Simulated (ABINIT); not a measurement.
# TaP (P-6m2) in ABINIT: equation of state

How stiff is TaP in PBE, and what volume does it want? The cell is scaled to several volumes.

Everything below comes from runs of ABINIT 10.8.3 (patched build). Logs are shortened: lines on timing, memory, paths and dates and some standing lists are left out, and cuts for length are marked. The log counts tension as positive stress, the text compression.

**1. Starting point**

Symmetry: P-6m2, No. 187, hexagonal system. Conventional cell: a = 3.320 Å, b = 3.320 Å, c = 3.312 Å, α = 90.00°, β = 90.00°, γ = 120.00°. Ta (site symmetry -6m2) has 6 P at 2.53 Å as nearest neighbours. Around P (site symmetry -6m2) lie 6 Ta at 2.53 Å.

Measurements of this composition are mostly on another form, of space group No. 109.

**2. Equation of state, PBE**

run.abi

```
ndtset 7
getwfk -1
scalecart1 3*0.9795861087
scalecart2 3*0.9864848297
scalecart3 3*0.9932883884
scalecart4 3*1.0000000000
scalecart5 3*1.0066227096
scalecart6 3*1.0131594038
scalecart7 3*1.0196128224

pp_dirpath "./"
pseudos "Ta.GGA_PBE-JTH.xml, P.GGA_PBE-JTH.xml"

acell 3*1.0
rprim
     6.2744618003     0.0000000000     0.0000000000
    -3.1372309001     5.4338433142     0.0000000000
     0.0000000000     0.0000000000     6.2587936173
ntypat 2
znucl 73 15
natom 2
typat 1 2
xred
     0.6666666667     0.3333333333     0.0000000000
     0.0000000000     0.0000000000     0.5000000000

ecut 20.0
pawecutdg 40.0

kptopt 1
ngkpt 9 9 8
nshiftk 1
shiftk 0.0 0.0 0.0

ixc 11

nband 13
occopt 3
tsmear 0.00183747

nstep 100
tolvrs 1.0e-9

iomode 3
prtwf 1
prtden 0
prteig 0
prtebands 0
enunit 2
```

Potentials or basis: JTH PAW PBE v2.0.

Started as:

```bash
$ abinit run.abi > log 2>&1
```

run.abo:

```text
.Version 10.8.3 of ABINIT
 DATASET    1 : space group P-6 m 2 (#187); Bravais hP (primitive hexag.)
================================================================================
 Values of the parameters that define the memory need for DATASET  1.
     intxc =       0    ionmov =       0      iscf =      17    lmnmax =      18
     lnmax =       6     mgfft =      27  mpssoang =       3    mqgrid =    3001
     natom =       2  nloc_mem =       2    nspden =       1   nspinor =       1
    nsppol =       1      nsym =      12    n1xccc =       1    ntypat =       2
    occopt =       3   xclevel =       2
       mpw =         870          nfft =       19683          nkpt =          60
 PAW method is used; the additional fine FFT grid is defined by:
   mgfftf=        36    nfftf =     46656
================================================================================
================================================================================
[... 71 lines left out ...]
 DATASET    7 : space group P-6 m 2 (#187); Bravais hP (primitive hexag.)
================================================================================
 Values of the parameters that define the memory need for DATASET  7.
     intxc =       0    ionmov =       0      iscf =      17    lmnmax =      18
     lnmax =       6     mgfft =      27  mpssoang =       3    mqgrid =    3001
     natom =       2  nloc_mem =       2    nspden =       1   nspinor =       1
    nsppol =       1      nsym =      12    n1xccc =       1    ntypat =       2
    occopt =       3   xclevel =       2
       mpw =         982          nfft =       19683          nkpt =          60
 PAW method is used; the additional fine FFT grid is defined by:
   mgfftf=        40    nfftf =     64000
================================================================================
================================================================================

--------------------------------------------------------------------------------
------------- Echo of variables that govern the present computation ------------
--------------------------------------------------------------------------------
 -outvars: echo values of preprocessed input variables --------
            acell      1.0000000000E+00  1.0000000000E+00  1.0000000000E+00 Bohr
              amu      1.80947900E+02  3.09737620E+01
             ecut      2.00000000E+01 Hartree
           enunit           2
           getwfk          -1
                       outvar_i_n : Printing only first  50 k-points.
              ixc          11
           jdtset        1    2    3    4    5    6    7
                       outvar_i_n : Printing only first  50 k-points.
         kptrlatt        9    0    0      0    9    0      0    0    8
          kptrlen1     4.90482183E+01
          kptrlen2     4.93936396E+01
          kptrlen3     4.97342962E+01
          kptrlen4     5.00703489E+01
          kptrlen5     5.04019503E+01
          kptrlen6     5.07292449E+01
          kptrlen7     5.10523698E+01
            natom           2
            nband          13
           ndtset           7
            ngfft          27      27      27
          ngfftdg1         36      36      36
          ngfftdg2         36      36      36
          ngfftdg3         36      36      36
          ngfftdg4         36      36      36
          ngfftdg5         36      36      36
          ngfftdg6         40      40      40
          ngfftdg7         40      40      40
             nkpt          60
            nstep         100
             nsym          12
           ntypat           2
                       prtocc : prtvol=0, do not print more k-points.
           occopt           3
        pawecutdg      4.00000000E+01 Hartree
         pawxcdev           0
           prtden           0
        prtebands           0
           prteig           0
            rprim1     6.1463756191E+00  0.0000000000E+00  0.0000000000E+00
                      -3.0731878095E+00  5.3229174274E+00  0.0000000000E+00
                       0.0000000000E+00  0.0000000000E+00  6.1310272847E+00
            rprim2     6.1896613805E+00  0.0000000000E+00  0.0000000000E+00
                      -3.0948306902E+00  5.3604039964E+00  0.0000000000E+00
                       0.0000000000E+00  0.0000000000E+00  6.1742049557E+00
[... 15 lines left out ...]
          spgroup         187
           tolvrs      1.00000000E-09
           tsmear      1.83747000E-03 Hartree
            typat      1  2
           useylm           1
                       outvars : Printing only first  50 k-points.
           xangst1     1.6262609527E+00  9.3892219864E-01  0.0000000000E+00
                       1.6262610871E-10 -9.3892227642E-11  1.6221999582E+00
           xangst2     1.6377138720E+00  9.4553454464E-01  0.0000000000E+00
                       1.6377134012E-10 -9.4553357322E-11  1.6336242779E+00
           xangst3     1.6490088074E+00  9.5205567866E-01  0.0000000000E+00
                       1.6490052821E-10 -9.5205787152E-11  1.6448910083E+00
           xangst4     1.6601510967E+00  9.5848868242E-01  0.0000000000E+00
                       1.6601469333E-10 -9.5848982596E-11  1.6560054739E+00
           xangst5     1.6711457954E+00  9.6483647462E-01  0.0000000000E+00
                       1.6711416043E-10 -9.6483762573E-11  1.6669727172E+00
           xangst6     1.6819976954E+00  9.7110182203E-01  0.0000000000E+00
                       1.6819978344E-10 -9.7110190247E-11  1.6777975186E+00
           xangst7     1.6927113454E+00  9.7728735072E-01  0.0000000000E+00
                       1.6927114852E-10 -9.7728960169E-11  1.6884844151E+00
            xcart1     3.0731878099E+00  1.7743058090E+00  0.0000000000E+00
                       3.0731880638E-10 -1.7743059560E-10  3.0655136424E+00
            xcart2     3.0948306906E+00  1.7868013320E+00  0.0000000000E+00
                       3.0948298010E-10 -1.7867994962E-10  3.0871024778E+00
            xcart3     3.1161750252E+00  1.7991244893E+00  0.0000000000E+00
                       3.1161683634E-10 -1.7991286332E-10  3.1083935127E+00
            xcart4     3.1372309005E+00  1.8112811046E+00  0.0000000000E+00
                       3.1372230326E-10 -1.8112832655E-10  3.1293968087E+00
            xcart5     3.1580078697E+00  1.8232766933E+00  0.0000000000E+00
                       3.1579999497E-10 -1.8232788686E-10  3.1501218949E+00
            xcart6     3.1785149887E+00  1.8351164840E+00  0.0000000000E+00
                       3.1785152514E-10 -1.8351166360E-10  3.1705778049E+00
            xcart7     3.1987608530E+00  1.8468054392E+00  0.0000000000E+00
                       3.1987611173E-10 -1.8468096929E-10  3.1907731125E+00
             xred      6.6666666670E-01  3.3333333330E-01  0.0000000000E+00
                       3.3333336091E-11 -3.3333336091E-11  5.0000000000E-01
            znucl       73.00000   15.00000

================================================================================

 chkinp: Checking input parameters for consistency, jdtset=   1.

 chkinp: Checking input parameters for consistency, jdtset=   2.
[... 40 lines left out ...]
 getcut: wavevector=  0.0000  0.0000  0.0000  ngfft=  36  36  36
         ecut(hartree)=     40.000   => boxcut(ratio)=   2.05726

--- Pseudopotential description ------------------------------------------------
- pspini: atom type   1  psp file is ./Ta.GGA_PBE-JTH.xml
 Pseudopotential format is: paw10
 basis_size (lnmax)=  6 (lmn_size= 18), orbitals=   0   0   1   1   2   2
 Spheres core radius: rc_sph= 2.41973345
 Shapefunction is SIN type: shapef(r)=[sin(pi*r/rshp)/(pi*r/rshp)]**2
 Radius for shape functions =  2.11065461
 Compensation charge density is not taken into account in XC energy/potential

- pspini: atom type   2  psp file is ./P.GGA_PBE-JTH.xml
 Pseudopotential format is: paw10
 basis_size (lnmax)=  4 (lmn_size=  8), orbitals=   0   0   1   1
 Spheres core radius: rc_sph= 1.60765221
 Shapefunction is SIN type: shapef(r)=[sin(pi*r/rshp)/(pi*r/rshp)]**2
 Radius for shape functions =  1.60765221
 Compensation charge density is not taken into account in XC energy/potential

   1.39236018E+03                                ecore*ucvol(ha*bohr**3)
--------------------------------------------------------------------------------

[... 942 lines left out ...]
 getcut: wavevector=  0.0000  0.0000  0.0000  ngfft=  40  40  40
         ecut(hartree)=     40.000   => boxcut(ratio)=   2.21009

 getcut : COMMENT -
  Note that boxcut > 2.2 ; recall that boxcut=Gcut(box)/Gcut(sphere) = 2
  is sufficient for exact treatment of convolution.
  Such a large boxcut is a waste : you could raise ecut
  e.g. ecut=   48.845125 Hartrees makes boxcut=2

--------------------------------------------------------------------------------

-inwffil : will read wavefunctions from disk file runo_DS5_WFK.nc

================================================================================
[... 335 lines left out ...]
-Cartesian components of stress tensor (GPa)         [Pressure= -9.4737E+00 GPa]
- sigma(1 1)=  9.02007030E+00  sigma(3 2)=  0.00000000E+00
- sigma(2 2)=  9.02007028E+00  sigma(3 1)=  0.00000000E+00
- sigma(3 3)=  1.03809961E+01  sigma(2 1)= -7.45046565E-09

== END DATASET(S) ==============================================================
================================================================================

 -outvars: echo values of variables after computation  --------
            acell      1.0000000000E+00  1.0000000000E+00  1.0000000000E+00 Bohr
           etotal1    -6.5703200290E+01
           etotal2    -6.5705241125E+01
           etotal3    -6.5706520764E+01
           etotal4    -6.5707104346E+01
           etotal5    -6.5707068490E+01
           etotal6    -6.5706468154E+01
           etotal7    -6.5705366259E+01
            fcart1    -8.7617333857E-29  5.0585891288E-29 -0.0000000000E+00
                       8.7617333857E-29 -5.0585891288E-29 -0.0000000000E+00
            fcart2    -8.7004605183E-29  5.0232132223E-29 -0.0000000000E+00
                       8.7004605183E-29 -5.0232132223E-29 -0.0000000000E+00
            fcart3    -0.0000000000E+00  3.9910452577E-28 -0.0000000000E+00
                      -0.0000000000E+00 -3.9910452577E-28 -0.0000000000E+00
            fcart4    -0.0000000000E+00 -3.9642589121E-28 -0.0000000000E+00
                      -0.0000000000E+00  3.9642589121E-28 -0.0000000000E+00
            fcart5    -8.5264044124E-29  4.9227218827E-29 -0.0000000000E+00
                       8.5264044124E-29 -4.9227218827E-29 -0.0000000000E+00
[... 38 lines left out ...]
                       0.0000000000E+00  0.0000000000E+00 -2.5323618020E-13
           xangst1     1.6262609527E+00  9.3892219864E-01  0.0000000000E+00
                       1.6262610871E-10 -9.3892227642E-11  1.6221999582E+00
           xangst2     1.6377138720E+00  9.4553454464E-01  0.0000000000E+00
                       1.6377134012E-10 -9.4553357322E-11  1.6336242779E+00
           xangst3     1.6490088074E+00  9.5205567866E-01  0.0000000000E+00
                       1.6490052821E-10 -9.5205787152E-11  1.6448910083E+00
           xangst4     1.6601510967E+00  9.5848868242E-01  0.0000000000E+00
                       1.6601469333E-10 -9.5848982596E-11  1.6560054739E+00
           xangst5     1.6711457954E+00  9.6483647462E-01  0.0000000000E+00
                       1.6711416043E-10 -9.6483762573E-11  1.6669727172E+00
           xangst6     1.6819976954E+00  9.7110182203E-01  0.0000000000E+00
                       1.6819978344E-10 -9.7110190247E-11  1.6777975186E+00
           xangst7     1.6927113454E+00  9.7728735072E-01  0.0000000000E+00
                       1.6927114852E-10 -9.7728960169E-11  1.6884844151E+00
             xred      6.6666666670E-01  3.3333333330E-01  0.0000000000E+00
                       3.3333336091E-11 -3.3333336091E-11  5.0000000000E-01
 Calculation completed.
```

It took 95 s on 1 thread of Arm Neoverse V2, shared host; peak memory 0.15 GiB.

Results:

```
Equilibrium volume                        : 15.95 Å³/atom
Bulk modulus at fixed shape and positions : 207 GPa
Pressure derivative of the bulk modulus   : 4.2
```

Energy against volume, from the lowest point:
```csv
volume (Å³/atom),energy (meV/atom)
14.862,53.12
15.178,25.35
15.494,7.94
15.811,0.00
16.127,0.49
16.443,8.66
16.759,23.65
```

Caveat: pressures at fixed basis lie under the slope of the energies; the cell was scaled at fixed shape and fractional positions, which overstates the stiffness of a crystal with free parameters, most of all of layers and chains. Spin-orbit coupling is left out, which matters for the levels of Ta.
